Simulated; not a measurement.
A 5-atom cell of CsPbF3 started from a crystallographic database, relaxed with r2SCAN in a plane-wave code: it is cubic, Pm-3m (No. 221); conventional cell a = 4.834 Å, 22.60 Å³ an atom. Cs has 12 F at 3.42 Å; Pb has 6 F at 2.42 Å; F has 2 Pb at 2.42 Å and 4 Cs at 3.42 Å. The primitive cell holds 5 atoms in 112.98 Å³. Calculated for a static, non-magnetic cell.

Computed values: PBE gives a gap of 2.79 eV and PBE0 (25 % exact exchange) 4.51 eV; one over PBE's mean ε∞ is 0.334. HSE06 (4×4×4) gives a least gap of 3.82 eV, direct. r2SCAN's ε∞ is 2.84.

Q: What is the density?

A: The cell holds 1 Cs, 1 Pb, 3 F: M = 1×132.905 + 1×207.200 + 3×18.998 = 397.10 u in V = 112.98 Å³. ρ = 1.66054 × M/V = 1.66054 × 397.10/112.98 = 5.836 g/cm³, for the static r2SCAN lattice.

Q: Taking the gap as linear in the share of unscreened exchange, estimate the gap of the hybrid whose share is 1/ε∞.

A: The slope is (4.51 − 2.79)/0.25 = 6.88 eV per unit share, so E_g ≈ 2.79 + 6.88 × 0.334 = 5.09 eV. The run with that share gives 5.11 eV (4×4×4 mesh), +0.02 eV from the straight line.

Q: At what wavelength does absorption set in by HSE06, excitons left aside?

A: λ = 1239.84 eV nm/E: 325 nm for the least gap.

Q: What refractive index and reflectivity at normal incidence follow, below the gap and above the phonons?

A: n = √2.84 = 1.685; R = ((n − 1)/(n + 1))² = (0.685/2.685)² = 6.5 % a face.

Spin-orbit coupling is left out; in compounds of Pb, Bi, Tl or Hg it can lower a gap by up to about 1 eV, split its edges or invert the bands.

The meshes of the hybrids are coarse, so their gaps aren't converged to the digits shown.

Timing: 9 timed runs behind this (inputs of 5 atoms) took 2.2 s to 2.7 min of wall time each (median 25 s), on 2 threads of AMD EPYC 7R13 (Zen 3), plus one NVIDIA H100 GPU for 3 of the runs. For example: PBE band structure, 3.4 s on 2 threads; PBE relaxation, 12 s on 2 threads; PBE0 single point, 77 s on one NVIDIA H100 GPU, with 2 threads; HSE06 single point, 86 s on one NVIDIA H100 GPU, with 2 threads. Each time covers all that its run computed. The hosts were shared, so the times are rough. The program was a development build.
